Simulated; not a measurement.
Geometry optimisation: input, command and trajectory.

```yaml
crystal:
  lattice:
    - [3.8031347584, 0.0, 0.0]
    - [0.0, 3.8031347584, 0.0]
    - [0.0, 0.0, 3.8031347584]
  atoms:
    - { symbol: "Y", position: [0.5, 0.5, 0.5] }
    - { symbol: Mg, position: [0.0, 0.0, 0.0] }
basis:
  ecutwfc: 420
kpoints:
  mp_grid: { grid: [12, 12, 12] }
hamiltonian:
  xc: pbe
  dispersion: d3bj
scf:
  occupations: { method: gaussian, width: 0.1 }
output:
  forces: true
  stress: true
  eigenvalues: true
relax:
  adjacent_minimum: "off"
  f_tol: 0.005
  max_steps: 50
  cell: { stress_tol: 0.05 }
```

```bash
dft run input.yaml --threads 1 --pin off --max-ram 2560MiB --backend cpu --events-out ev --progress --plain --runs-dir out
```

Theory: DFT PBE+D3(BJ), scalar-relativistic, plane waves, PAW.

Of 4 frames 3 are shown, positions in Å and forces in eV/Å; the SCF threshold varies from step to step. Steps run on the plane waves of an earlier cell, with a Pulay correction in the pressure. The basis is chosen afresh for the last frame, the zero of the energies, and at times for earlier ones too; energy and pressure step there, also at an unchanged geometry.

```xyz
2
Lattice="3.8031 0.0000 0.0000 0.0000 3.8031 0.0000 0.0000 0.0000 3.8031" Properties=species:S:1:pos:R:3:forces:R:3 pbc="T T T" step=1 free_energy_over_end_meV_per_atom=7.02 pressure_GPa=-1.82
Y     1.9016    1.9016    1.9016    0.0000    0.0000    0.0000
Mg    0.0000    0.0000    0.0000    0.0000    0.0000    0.0000
2
Lattice="3.7488 0.0000 0.0000 0.0000 3.7488 0.0000 0.0000 0.0000 3.7488" Properties=species:S:1:pos:R:3:forces:R:3 pbc="T T T" step=2 free_energy_over_end_meV_per_atom=-0.02 pressure_GPa=-0.06
Y     1.8744    1.8744    1.8744    0.0000    0.0000    0.0000
Mg    0.0000    0.0000    0.0000    0.0000    0.0000    0.0000
2
Lattice="3.7470 0.0000 0.0000 0.0000 3.7470 0.0000 0.0000 0.0000 3.7470" Properties=species:S:1:pos:R:3:forces:R:3 pbc="T T T" step=4 free_energy_over_end_meV_per_atom=0.00 pressure_GPa=0.00
Y     1.8735    1.8735    1.8735    0.0000    0.0000    0.0000
Mg    0.0000    0.0000    0.0000    0.0000    0.0000    0.0000
```

The run took 16 s on 1 thread of Arm Neoverse V1, on a shared host, peak memory 0.36 GiB.